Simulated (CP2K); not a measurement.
# BaO2 (I4/mmm) in CP2K: further runs, part 2 of 3

CP2K 2026.2.

### Step 3. Band structure, LDA

bao2_bands.inp reads:

```
&GLOBAL
  PROJECT bao2_bands
  RUN_TYPE ENERGY_FORCE
  PRINT_LEVEL LOW
&END GLOBAL
&FORCE_EVAL
  METHOD QS
  STRESS_TENSOR ANALYTICAL
  &DFT
    BASIS_SET_FILE_NAME BASIS_MOLOPT_UZH
    POTENTIAL_FILE_NAME GTH_POTENTIALS
    &MGRID
      CUTOFF 600
      REL_CUTOFF 60
      NGRIDS 5
    &END MGRID
    &QS
      METHOD GPW
      EPS_DEFAULT 1.0E-9
    &END QS
    &KPOINTS
      SCHEME MONKHORST-PACK 10 10 10
      GAMMA_CENTERED T
      SYMMETRY T
      SYMMETRY_BACKEND SPGLIB
    &END KPOINTS
    &SCF
      SCF_GUESS ATOMIC
      EPS_SCF 1.0E-6
      MAX_SCF 100
      ADDED_MOS 12
      CHOLESKY OFF
      EPS_EIGVAL 1.0E-7
      &DIAGONALIZATION ON
        ALGORITHM STANDARD
      &END DIAGONALIZATION
      &MIXING ON
        METHOD BROYDEN_MIXING
        ALPHA 0.4
        BETA 1.5
        NBUFFER 8
      &END MIXING
      &SMEAR ON
        METHOD FERMI_DIRAC
        ELECTRONIC_TEMPERATURE 580.23
      &END SMEAR
    &END SCF
    &XC
      &XC_FUNCTIONAL
        &LDA_X
        &END LDA_X
        &LDA_C_PW
        &END LDA_C_PW
      &END XC_FUNCTIONAL
    &END XC
    &PRINT
      &KPOINTS ON
      &END KPOINTS
      &MULLIKEN ON
      &END MULLIKEN
      &MO ON
        ENERGIES T
        OCCUPATION_NUMBERS T
        &EACH
          QS_SCF 0
        &END EACH
        ADD_LAST NUMERIC
      &END MO
      &BAND_STRUCTURE
        FILE_NAME bands.bs
        ADDED_MOS 6
        &KPOINT_SET
          UNITS B_VECTOR
          NPOINTS 8
          SPECIAL_POINT GAMMA 0.00000000 0.00000000 0.00000000
          SPECIAL_POINT X 0.50000000 -0.50000000 0.00000000
          SPECIAL_POINT Y 0.50000000 -0.50000000 0.15726165
          SPECIAL_POINT S 0.32863083 -0.32863083 0.32863083
          SPECIAL_POINT GAMMA 0.00000000 0.00000000 0.00000000
          SPECIAL_POINT Z 0.50000000 0.50000000 -0.50000000
          SPECIAL_POINT S1 0.67136918 0.32863083 -0.32863083
          SPECIAL_POINT N 0.50000000 0.00000000 0.00000000
          SPECIAL_POINT P 0.75000000 -0.25000000 -0.25000000
          SPECIAL_POINT Y1 0.84273835 0.15726165 -0.50000000
          SPECIAL_POINT Z 0.50000000 0.50000000 -0.50000000
        &END KPOINT_SET
        &KPOINT_SET
          UNITS B_VECTOR
          NPOINTS 8
          SPECIAL_POINT X 0.50000000 -0.50000000 0.00000000
          SPECIAL_POINT P 0.75000000 -0.25000000 -0.25000000
        &END KPOINT_SET
      &END BAND_STRUCTURE
    &END PRINT
  &END DFT
  &SUBSYS
    &CELL
      A 4.3259028849 0.0000000000 0.0000000000
      B 0.9850598415 4.2122550823 0.0000000000
      C -2.6554813632 -2.1061275412 2.6881371394
      PERIODIC XYZ
    &END CELL
    &COORD
      Ba  0.0000000000 0.0000000000 0.0000000000
      O   3.2359695892 2.5665270216 0.0000000000
      O   2.0749931372 1.6457280607 0.0000000000
    &END COORD
    &KIND Ba
      BASIS_SET TZVP-MOLOPT-PBE-GTH-q10
      POTENTIAL GTH-PADE-q10
    &END KIND
    &KIND O
      BASIS_SET TZVP-MOLOPT-PBE-GTH-q6
      POTENTIAL GTH-PADE-q6
    &END KIND
    &PRINT
      &ATOMIC_COORDINATES ON
      &END ATOMIC_COORDINATES
      &CELL ON
      &END CELL
    &END PRINT
  &END SUBSYS
  &PRINT
    &FORCES ON
    &END FORCES
    &STRESS_TENSOR ON
    &END STRESS_TENSOR
  &END PRINT
&END FORCE_EVAL
```

Potentials or basis: GTH_POTENTIALS Ba GTH-PADE-q10, O GTH-PADE-q6; TZVP-MOLOPT-PBE-GTH basis.

Command:

```bash
$ OMP_NUM_THREADS=1 cp2k.psmp -i bao2_bands.inp -o bao2_bands.out
```

Wall time 2.6 min (1 thread of Intel Xeon Platinum 8488C (Sapphire Rapids), shared host); peak memory 0.54 GiB.

Results (log left out):

- Free energy: -1570.3956 eV
- Pressure: -3.4 GPa
- Largest force: 0.154 eV/Å
- Band gap on the k mesh: 1.97 eV, direct
- Band gap along the path: 1.97 eV, direct
- Mulliken charges: Ba +1.63; O -0.81 e

Forces in eV/Å, atoms in the order of the input:
```
Ba   0.000  0.000  0.000
O   -0.120 -0.096  0.000
O    0.120  0.096  0.000
```

Stress tensor (GPa, compression positive):
```
-3.47 -0.13  0.00
-0.13 -3.41  0.00
 0.00  0.00 -3.31
```

Levels at the corners of the path, in eV from the valence-band top:
```csv
point,band 8,band 9,band 10,band 11,band 12,band 13,band 14,band 15
Γ,-3.55,-3.55,-1.21,-1.21,3.18,4.43,5.00,7.22
X,-3.23,-3.16,-2.37,-0.25,4.71,6.29,6.54,7.98
Y,-4.07,-3.32,-1.62,-0.19,4.58,5.92,6.64,7.38
S,-4.50,-4.36,-0.31,-0.20,4.37,4.37,5.57,7.67
Γ,-3.55,-3.55,-1.21,-1.21,3.18,4.43,5.00,7.22
Z,-3.52,-3.52,0.00,0.00,1.97,4.22,5.78,8.00
S1,-4.50,-4.36,-0.31,-0.20,4.37,4.37,5.57,7.67
N,-4.83,-4.66,-0.49,-0.37,2.98,4.89,5.93,7.20
P,-3.28,-3.28,-1.24,-1.24,3.35,6.44,6.44,6.56
Y1,-4.07,-3.32,-1.62,-0.19,4.58,5.92,6.64,7.38
Z,-3.52,-3.52,0.00,0.00,1.97,4.22,5.78,8.00
X,-3.23,-3.16,-2.37,-0.25,4.71,6.29,6.54,7.98
P,-3.28,-3.28,-1.24,-1.24,3.35,6.44,6.44,6.56
```

Caveat: Mulliken charges move with the basis; spin-orbit coupling is left out, which moves the levels of the heavy elements; the basis of atomic orbitals isn't converged, which shifts pressures, moduli and gaps.

### Step 4. Band structure, PBEsol

bao2_bands.inp, as its differences from that of step 3:

```diff
@@ -10,3 +10,3 @@
     BASIS_SET_FILE_NAME BASIS_MOLOPT_UZH
-    POTENTIAL_FILE_NAME GTH_POTENTIALS
+    POTENTIAL_FILE_NAME POTENTIAL_UZH
     &MGRID
@@ -14,3 +14,3 @@
       REL_CUTOFF 60
-      NGRIDS 5
+      NGRIDS 4
     &END MGRID
@@ -18,3 +18,3 @@
       METHOD GPW
-      EPS_DEFAULT 1.0E-9
+      EPS_DEFAULT 1.0E-10
     &END QS
@@ -44,3 +44,3 @@
         METHOD FERMI_DIRAC
-        ELECTRONIC_TEMPERATURE 580.23
+        ELECTRONIC_TEMPERATURE [K] 116.045
       &END SMEAR
@@ -49,6 +49,6 @@
       &XC_FUNCTIONAL
-        &LDA_X
-        &END LDA_X
-        &LDA_C_PW
-        &END LDA_C_PW
+        &GGA_X_PBE_SOL
+        &END GGA_X_PBE_SOL
+        &GGA_C_PBE_SOL
+        &END GGA_C_PBE_SOL
       &END XC_FUNCTIONAL
@@ -70,6 +70,6 @@
         FILE_NAME bands.bs
-        ADDED_MOS 6
+        ADDED_MOS 4
         &KPOINT_SET
           UNITS B_VECTOR
-          NPOINTS 8
+          NPOINTS 6
           SPECIAL_POINT GAMMA 0.00000000 0.00000000 0.00000000
@@ -88,3 +88,3 @@
           UNITS B_VECTOR
-          NPOINTS 8
+          NPOINTS 6
           SPECIAL_POINT X 0.50000000 -0.50000000 0.00000000
@@ -109,3 +109,3 @@
       BASIS_SET TZVP-MOLOPT-PBE-GTH-q10
-      POTENTIAL GTH-PADE-q10
+      POTENTIAL GTH-PBE-q10
     &END KIND
@@ -113,3 +113,3 @@
       BASIS_SET TZVP-MOLOPT-PBE-GTH-q6
-      POTENTIAL GTH-PADE-q6
+      POTENTIAL GTH-PBE-q6
     &END KIND
@@ -120,2 +120,4 @@
       &END CELL
+      &SYMMETRY ON
+      &END SYMMETRY
     &END PRINT
```

Potentials or basis: POTENTIAL_UZH Ba GTH-PBE-q10, O GTH-PBE-q6; TZVP-MOLOPT-PBE-GTH basis.

Command:

```bash
$ OMP_NUM_THREADS=1 cp2k.psmp -i bao2_bands.inp -o bao2_bands.out
```

Wall time 4.5 min (1 thread of Intel Xeon Platinum 8488C (Sapphire Rapids), shared host); peak memory 0.56 GiB.

It converged, with:

```yaml
Free_energy: -1562.5045 eV
Pressure: 0.7 GPa
Largest_force: 0.187 eV/Å
Band_gap_on_the_k_mesh: 1.99 eV, direct
Band_gap_along_the_path: 1.99 eV, direct
Mulliken_charges: Ba +1.57; O -0.79 e
```

Forces in eV/Å, atoms in the order of the input:
```
Ba   0.000  0.000  0.000
O    0.146  0.116  0.000
O   -0.146 -0.116  0.000
```

Stress tensor (GPa, compression positive):
```
1.17 0.73 0.00
0.73 0.83 0.00
0.00 0.00 0.25
```

Levels at the corners of the path, in eV from the valence-band top:
| point | band 9 | band 10 | band 11 | band 12 | band 13 | band 14 |
| --- | --- | --- | --- | --- | --- | --- |
| Γ | -3.54 | -1.21 | -1.21 | 3.20 | 4.48 | 5.10 |
| X | -3.14 | -2.37 | -0.25 | 4.81 | 6.32 | 6.52 |
| Y | -3.29 | -1.63 | -0.19 | 4.68 | 5.94 | 6.68 |
| S | -4.37 | -0.30 | -0.20 | 4.40 | 4.45 | 5.59 |
| Γ | -3.54 | -1.21 | -1.21 | 3.20 | 4.48 | 5.10 |
| Z | -3.50 | 0.00 | 0.00 | 1.99 | 4.31 | 5.82 |
| S1 | -4.37 | -0.30 | -0.20 | 4.40 | 4.45 | 5.59 |
| N | -4.67 | -0.48 | -0.37 | 3.00 | 4.91 | 5.96 |
| P | -3.25 | -1.25 | -1.25 | 3.40 | 6.46 | 6.46 |
| Y1 | -3.29 | -1.63 | -0.19 | 4.68 | 5.94 | 6.68 |
| Z | -3.50 | 0.00 | 0.00 | 1.99 | 4.31 | 5.82 |
| X | -3.14 | -2.37 | -0.25 | 4.81 | 6.32 | 6.52 |
| P | -3.25 | -1.25 | -1.25 | 3.40 | 6.46 | 6.46 |

Caveat: Mulliken charges move with the basis; the potentials were made for another functional, which shifts forces and pressure; spin-orbit coupling is left out, which moves the levels of the heavy elements; the basis of atomic orbitals isn't converged, which shifts pressures, moduli and gaps. As with any semilocal functional, this PBEsol gap is likely too small.

### Step 5. Band structure, r2SCAN

bao2_bands.inp, as its differences from that of step 4:

```diff
@@ -12,3 +12,3 @@
     &MGRID
-      CUTOFF 600
+      CUTOFF 850
       REL_CUTOFF 60
@@ -18,3 +18,3 @@
       METHOD GPW
-      EPS_DEFAULT 1.0E-10
+      EPS_DEFAULT 1.0E-9
     &END QS
@@ -44,3 +44,3 @@
         METHOD FERMI_DIRAC
-        ELECTRONIC_TEMPERATURE [K] 116.045
+        ELECTRONIC_TEMPERATURE [K] 580.226
       &END SMEAR
@@ -49,6 +49,6 @@
       &XC_FUNCTIONAL
-        &GGA_X_PBE_SOL
-        &END GGA_X_PBE_SOL
-        &GGA_C_PBE_SOL
-        &END GGA_C_PBE_SOL
+        &MGGA_X_R2SCAN
+        &END MGGA_X_R2SCAN
+        &MGGA_C_R2SCAN
+        &END MGGA_C_R2SCAN
       &END XC_FUNCTIONAL
@@ -73,3 +73,3 @@
           UNITS B_VECTOR
-          NPOINTS 6
+          NPOINTS 8
           SPECIAL_POINT GAMMA 0.00000000 0.00000000 0.00000000
@@ -88,3 +88,3 @@
           UNITS B_VECTOR
-          NPOINTS 6
+          NPOINTS 8
           SPECIAL_POINT X 0.50000000 -0.50000000 0.00000000
@@ -97,5 +97,4 @@
     &CELL
-      A 4.3259028849 0.0000000000 0.0000000000
-      B 0.9850598415 4.2122550823 0.0000000000
-      C -2.6554813632 -2.1061275412 2.6881371394
+      ABC 4.3259028849 4.3259028849 4.3259028850
+      ALPHA_BETA_GAMMA 127.8688408550 127.8688408541 76.8375971746
       PERIODIC XYZ
@@ -108,8 +107,8 @@
     &KIND Ba
-      BASIS_SET TZVP-MOLOPT-PBE-GTH-q10
-      POTENTIAL GTH-PBE-q10
+      BASIS_SET TZVP-MOLOPT-SCAN-GTH-q10
+      POTENTIAL GTH-SCAN-q10
     &END KIND
     &KIND O
-      BASIS_SET TZVP-MOLOPT-PBE-GTH-q6
-      POTENTIAL GTH-PBE-q6
+      BASIS_SET TZVP-MOLOPT-SCAN-GTH-q6
+      POTENTIAL GTH-SCAN-q6
     &END KIND
```

Potentials or basis: POTENTIAL_UZH Ba GTH-SCAN-q10, O GTH-SCAN-q6; TZVP-MOLOPT-SCAN-GTH basis.

Command:

```bash
$ OMP_NUM_THREADS=1 cp2k.psmp -i bao2_bands.inp -o bao2_bands.out
```

It took 2.7 min on 1 thread of Intel Xeon Platinum 8488C (Sapphire Rapids), shared host; peak memory 0.53 GiB.

It converged, with:

```yaml
Free_energy: -1564.9257 eV
Pressure: 4.3 GPa
Largest_force: 0.243 eV/Å
Band_gap_on_the_k_mesh: 2.69 eV, direct
Band_gap_along_the_path: 2.69 eV, direct
Mulliken_charges: Ba +1.52; O -0.76 e
```

Forces in eV/Å, atoms in the order of the input:
```
Ba   0.000  0.000  0.000
O    0.190  0.151  0.000
O   -0.190 -0.151  0.000
```

Stress tensor (GPa, compression positive):
```
4.94 1.12 0.00
1.12 4.41 0.00
0.00 0.00 3.52
```

Levels at the corners of the path, in eV from the valence-band top:
```csv
point,band 9,band 10,band 11,band 12,band 13,band 14
Γ,-3.60,-1.17,-1.17,3.91,5.42,5.99
X,-3.23,-2.28,-0.24,5.68,6.99,7.33
Y,-3.41,-1.54,-0.18,5.53,6.63,7.46
S,-4.42,-0.27,-0.17,5.09,5.25,6.34
Γ,-3.60,-1.17,-1.17,3.91,5.42,5.99
Z,-3.58,0.00,0.00,2.69,5.11,6.69
S1,-4.42,-0.27,-0.17,5.09,5.25,6.34
N,-4.71,-0.43,-0.32,3.73,5.56,6.73
P,-3.36,-1.18,-1.18,4.16,7.26,7.26
Y1,-3.41,-1.54,-0.18,5.53,6.63,7.46
Z,-3.58,0.00,0.00,2.69,5.11,6.69
X,-3.23,-2.28,-0.24,5.68,6.99,7.33
P,-3.36,-1.18,-1.18,4.16,7.26,7.26
```

Caveat: Mulliken charges move with the basis; spin-orbit coupling is left out, which moves the levels of the heavy elements; the basis of atomic orbitals isn't converged, which shifts pressures, moduli and gaps.

(Continued in part 3 of 3.)
